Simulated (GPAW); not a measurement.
TaO2, 6 atoms in the cell. It takes space group P4_2/mnm (No. 136, tetragonal). Conventional cell: a = 5.007 Å, b = 5.007 Å, c = 2.876 Å, α = 90.00°, β = 90.00°, γ = 90.00°. Ta (site symmetry mmm) is surrounded by 6 O at 2.02 to 2.09 Å. O (site symmetry m2m) has 3 Ta at 2.02 to 2.09 Å as nearest neighbours. The cell comes from a database or a generator and needn't be the stable form of this composition.

| Item | Value |
| --- | --- |
| Program | GPAW 26.7.0 |
| Task | single point |
| Functional | LDA |
| Potentials or basis | the program's PAW data sets (release 1.2.1) made for this functional |
| Cutoff | 600 eV |
| Basis | pw |
| k mesh | 5 × 5 × 7 |
| Occupations | fermi-dirac, width 0.05 eV |
| Spin | no spin polarisation |
| Maxiter | 120 |
| Convergence | default |

Potentials or basis: the program's PAW data sets (release 1.2.1) made for this functional, pw.

The run is started by

```bash
$ OMP_NUM_THREADS=1 python run.py
```

Hardware: 1 thread of Arm Neoverse V1, with other jobs on the host.

**Question.** How long does it take, and how much memory?

**Answer.** It took 89 s on 1 thread of Arm Neoverse V1, with other jobs on the host, peak memory 0.24 GiB. Counts: scf iterations 10, plane waves 2425, bands 45, k points 36.
